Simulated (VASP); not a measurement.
A run of VASP 6.6.1:

File INCAR:

```
PREC = Accurate ; ENCUT = 520
EDIFF = 1E-6 ; ISMEAR = 0
SIGMA = 0.02 ; LREAL = F
LASPH = T ; NELM = 60
ALGO = Fast ; ISIF = 2
LWAVE = F ; LCHARG = T
GGA = PE ; LELF = T
```

KPOINTS

```
regular mesh
0
Gamma
  8 8 5
```

The input POSCAR:

```
CdO
1.0
    3.6438946123      0.0000000000      0.0000000000
   -1.8219473062      3.1557053030      0.0000000000
    0.0000000000      0.0000000000      5.7284941100
Cd O
2 2
Direct
    0.3333333333      0.6666666667      0.9986615200
    0.6666666667      0.3333333333      0.4986615200
    0.3333333333      0.6666666667      0.3862384800
    0.6666666667      0.3333333333      0.8862384800
```

Potentials or basis: VASP PAW PBE potentials, release 64 (Cd, O).

Launch:

```console
$ cat potpaw_PBE.64/Cd/POTCAR potpaw_PBE.64/O/POTCAR > POTCAR
$ mpirun -np 1 vasp_std > vasp.out
```

Hardware: 1 thread of Intel(R) Xeon(R) 6975P-C (Granite Rapids), with other jobs on the host.

Task: Estimate the wall time of this run.

Result: It took 20 s on 1 thread of Intel(R) Xeon(R) 6975P-C (Granite Rapids), with other jobs on the host, peak memory 0.2 GiB. Counts: scf iterations 15, k points 30.
